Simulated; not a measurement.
**CoSi: the effect of functional**

The system is CoSi.

```
Co Si
1.0
     2.81793    0.00000    0.00000
     0.00000    2.81793    0.00000
     0.00000    0.00000    2.81793
Co Si
1 1
Direct
  0.00000 0.00000 0.00000
  0.50000 0.50000 0.50000
```

Measurements of this composition are mostly on another form, of space group No. 198.

The cell isn't the ideal one: volume scaled by 1.04.

Alike in all runs:

```yaml
Program: an electronic-structure code
Task: single point
Potentials_or_basis: all-electron LAPW, scalar-relativistic
Cutoff: 263 eV (chosen from the basis error)
Basis_error_allowed: 0.001 eV/atom
k_mesh: 10 × 10 × 10
Occupations: fermi-dirac, width 0.05 eV
Spin: collinear spin, ferromagnetic start
Starting_moments: "[2.0, 0.0] μB"
```

One run gave: pressure -19.2 GPa; moment 0.48 μB. Which functional did it use?
A. PBEsol
B. r2SCAN
C. LDA

C.

| functional | pressure (GPa) | moment (μB) |
| --- | --- | --- |
| LDA | -19.2 | 0.48 |
| PBEsol | -13.8 | 0.55 |
| r2SCAN | -11.7 | 0.96 |

Wall time of the runs with 2 atoms in the input: PBEsol single point, 4.1 s; LDA single point, 4.2 s; r2SCAN single point, 8.6 s. They ran on 2 threads of AMD EPYC 9R45 (Zen 5). The times give a sense of scale, and aren't a controlled comparison. The hosts were shared, and the program was a development build.
